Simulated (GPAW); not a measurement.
CdSe (Cadmoselite):

```
CELL_PARAMETERS angstrom
4.30000 0.00000 0.00000
-2.15000 3.72391 0.00000
0.00000 0.00000 7.02000
ATOMIC_POSITIONS crystal
Cd 0.66667 0.33333 0.50000
Cd 0.33333 0.66667 0.00000
Se 0.66667 0.33333 0.88500
Se 0.33333 0.66667 0.38500
```

* Program: GPAW 26.7.0
* Task: relaxation of cell and atoms
* Functional: PBEsol
* Dispersion: D3(BJ)+ATM
* Potentials or basis: PAW data sets generated in the run's folder for this functional
* Cutoff: 600 eV
* Basis: pw
* k mesh: 5 × 5 × 3
* Occupations: fermi-dirac, width 0.05 eV
* Spin: no spin polarisation

At the start: pressure -1.5 GPa; volume 28.10 Å³/atom.

Where does the relaxation end?

Over 9 steps the energy falls by 8.8 meV/atom and the volume is 27.27 Å³/atom (-3.0 %); space group P6_3mc (No. 186, to 0.05 Å).

The path:
| step | energy change (eV) | largest force (eV/Å) | pressure (GPa) | volume (Å³) |
| --- | --- | --- | --- | --- |
| 1 | 0.0000 | 0.2692 | -1.48 | 112.41 |
| 2 | -0.0076 | 0.2380 | -1.37 | 112.10 |
| 3 | -0.0317 | 0.1165 | -0.13 | 109.41 |
| 4 | -0.0337 | 0.0136 | -0.41 | 109.91 |
| 5 | -0.0341 | 0.0176 | -0.33 | 109.77 |
| 6 | -0.0349 | 0.0077 | 0.00 | 109.12 |
| 7 | -0.0350 | 0.0045 | 0.04 | 109.05 |
| 8 | -0.0350 | 0.0112 | 0.03 | 109.05 |
| 9 | -0.0351 | 0.0157 | 0.03 | 109.06 |

Final structure:
```cif
data_structure
_symmetry_space_group_name_H-M 'P 1'
_symmetry_Int_Tables_number 1
_cell_length_a 4.2640
_cell_length_b 4.2640
_cell_length_c 6.9266
_cell_angle_alpha 90.000
_cell_angle_beta 90.000
_cell_angle_gamma 120.000
_cell_volume 109.06
loop_
_atom_site_label
_atom_site_type_symbol
_atom_site_fract_x
_atom_site_fract_y
_atom_site_fract_z
_atom_site_occupancy
Cd1 Cd 0.66667 0.33333 0.50399 1
Cd2 Cd 0.33333 0.66667 0.00399 1
Se1 Se 0.66667 0.33333 0.88101 1
Se2 Se 0.33333 0.66667 0.38101 1
```

Caveat: the real-space grid changes only in steps as the cell moves.

A run of the GPAW calculation behind this (4 atoms in its input) needed 1.8 min (wall time) on one thread of Intel Xeon 6975P-C (Granite Rapids). The host was shared with other jobs.
